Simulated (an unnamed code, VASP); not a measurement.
LiHF2: VASP beside the unnamed code

```
Li H F
1.0
     1.56884    0.90578    4.83915
    -1.45133    0.82976    4.81442
    -0.00708   -1.67175    4.81441
Li H F
1 1 2
Direct
  0.93091 0.02536 0.02536
  0.46586 0.50886 0.50886
  0.46041 0.40558 0.40558
  0.64282 0.56019 0.56019
```

Alike in both runs: task single point; functional PBE; k mesh 9 × 9 × 9; occupations gaussian, width 0.02 eV; no spin polarisation.

|  | VASP | unnamed code |
| --- | --- | --- |
| version | VASP 6.6.1 | unnamed code |
| potentials or method | VASP PAW PBE potentials, release 64 (Li_sv, H, F) | scalar-relativistic, plane waves, PAW |
| plane-wave cutoff (eV) | 520 | 420 |
| valence electrons in the cell | 18 | 18 |

|  | VASP | unnamed code | unnamed code less VASP |
| --- | --- | --- | --- |
| gap on the k mesh at the Fermi level (eV) | 7.12 | 7.13 | +0.012 |
| least direct gap on the mesh (eV) | 7.14 | 7.15 | +0.012 |
| rms of the force components (eV/Å) | 0.358 | 0.336 | -0.0215 |

Atom by atom the forces differ by 0.059 eV/Å (rms over components). The unnamed code warned: «near_symmetry_operations_not_taken».

Caveats: an odd mesh through Γ misses points on the zone boundary, where band edges often lie.

Time and hardware:

- unnamed code: 17 s of wall time on 1 thread (processor not recorded), started by `dft run input.yaml --threads 1 --pin off --max-ram 1331MiB --backend cpu --events-out ev --progress --plain --runs-dir out`.

Each run was timed once on a host shared with other jobs, which can slow it. A time includes anything else that the run computed. The unnamed code was a development build. These times show the scale of the cost.
